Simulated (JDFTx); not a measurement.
## AgI: equation of state with LDA

The system is AgI.

```
I Ag
1.0
     0.00000    3.08450    3.08450
     3.08450    0.00000    3.08450
     3.08450    3.08450    0.00000
I Ag
1 1
Cartesian
  3.0845 3.0845 3.0845
  0.0000 0.0000 0.0000
```

Measurements of this composition are mostly on another form, of space group No. 229.

| Quantity | Value |
| --- | --- |
| Program | JDFTx 1.7.0 (patched build) |
| Task | equation of state |
| Functional | LDA |
| Potentials or basis | PseudoDojo-SR-LDA-0.4.1-standard with smoothed tails |
| Cutoff | 1170 eV |
| Density cutoff | 9361 eV |
| k mesh | 8 × 8 × 8 |
| Occupations | fermi-dirac, width 0.05 eV |
| Spin | no spin polarisation |
| Local potential set to -Z/r beyond | 6 bohr |
| Bands | 19 |
| Density cutoff over wavefunction cutoff | 8 |
| Max SCF steps | 100 |
| SCF threshold on the energy | 1e-09 Ha |
| Solver of the electrons | scf |

| Item | Value |
| --- | --- |
| Equilibrium volume | 25.74 Å³/atom (rough: see the caveat) |
| Bulk modulus | 56 GPa (rough) |

Energy against volume, from the lowest point:
```tsv
volume (Å³/atom)	energy (meV/atom)
27.586	0.00
28.173	13.14
28.759	28.81
29.346	46.65
29.933	66.36
30.520	87.65
31.107	110.29
```

Caveat: the minimum lies near or beyond the end of the volumes run. Spin-orbit coupling is left out, which matters for the levels of I.
